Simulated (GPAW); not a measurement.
The system is PbS (Galena).

```xyz
2
Lattice="0.0000 2.9657 2.9657 2.9657 0.0000 2.9657 2.9657 2.9657 0.0000" Properties=species:S:1:pos:R:3 pbc="T T T"
Pb    0.0000    0.0000    0.0000
S     2.9657    2.9657    2.9657
```

| Item | Value |
| --- | --- |
| Program | GPAW 26.7.0 |
| Task | relaxation of cell and atoms |
| Functional | RPBE |
| Dispersion | D3(BJ) |
| Potentials or basis | the program's PAW data sets (release 1.2.1) made for this functional |
| Cutoff | 600 eV |
| Basis | pw |
| k mesh | 8 × 8 × 8 |
| Occupations | fermi-dirac, width 0.05 eV |
| Spin | no spin polarisation |

At the start: pressure -10.8 GPa; volume 26.09 Å³/atom.

Q: Where does the relaxation end?

A: Over 5 steps the energy falls by 177.2 meV/atom and the volume is 21.62 Å³/atom (-17.1 %); space group Fm-3m (No. 225, to 0.05 Å).

The path:
| step | energy change (eV) | largest force (eV/Å) | pressure (GPa) | volume (Å³) |
| --- | --- | --- | --- | --- |
| 1 | 0.0000 | 0.0000 | -10.82 | 52.17 |
| 2 | -0.1215 | 0.0000 | -9.35 | 50.24 |
| 3 | -0.3369 | 0.0000 | 3.55 | 41.65 |
| 4 | -0.3538 | 0.0000 | -0.64 | 43.56 |
| 5 | -0.3544 | 0.0000 | -0.03 | 43.25 |

Final structure:
```
CELL_PARAMETERS angstrom
0.00000 2.78598 2.78598
2.78598 0.00000 2.78598
2.78598 2.78598 0.00000
ATOMIC_POSITIONS crystal
Pb 0.00000 0.00000 0.00000
S 0.50000 0.50000 0.50000
```

Caveat: the real-space grid changes only in steps as the cell moves; the volume moved by over 15 % at a fixed basis, so the end points are rough; the volume moved by -17 % from the deposited cell, more than functionals usually miss.

Cost: the RPBE+D3(BJ) cell relaxation behind this (2 atoms in its input) took 90 s of wall time on one thread of Arm Neoverse V1. The host was shared with other jobs, which can slow a run.
